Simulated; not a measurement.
Input of a run:

input.yaml

```yaml
crystal:
  lattice:
    - [2.98806613, 0.0, 0.0]
    - [0.0, 2.98806613, 0.0]
    - [0.0, 0.0, 2.98806613]
  atoms:
    - { symbol: Ni, position: [0.0, 0.0, 0.0], spin: 1.0 }
    - { symbol: Ti, position: [0.5, 0.5, 0.5], spin: 1.0 }
kpoints:
  mp_grid: { grid: [9, 9, 9] }
scf:
  occupations: { method: gaussian, width: 0.027 }
hamiltonian:
  xc: pbe
  pseudopotentials: { kind: all_electron, lapw: { basis_error: 0.001 } }
magnetization:
  spin_polarized: true
output:
  forces: true
  stress: true
  eigenvalues: true
```

Potentials or basis: all-electron LAPW, scalar-relativistic.

The run is started by

```console
$ dft run input.yaml --threads 2 --pin off --max-ram 6144MiB --backend cpu --events-out ev --progress --plain --runs-dir out
```

Question: Estimate the site moments.

Answer: Ni +0.16; Ti +0.16 μB.

Question: Predict the band gap on the k mesh.

Answer: None (metal or under the smearing width).

Question: Predict the absolute moment.

Answer: 0.35 μB per cell.

Time and hardware: the PBE single point behind this (2 atoms in its input) needed 13 s (wall time) on 2 threads of Arm Neoverse V1, with a peak memory of 0.42 GiB. The host was shared, so the time is rough. The program was a development build.
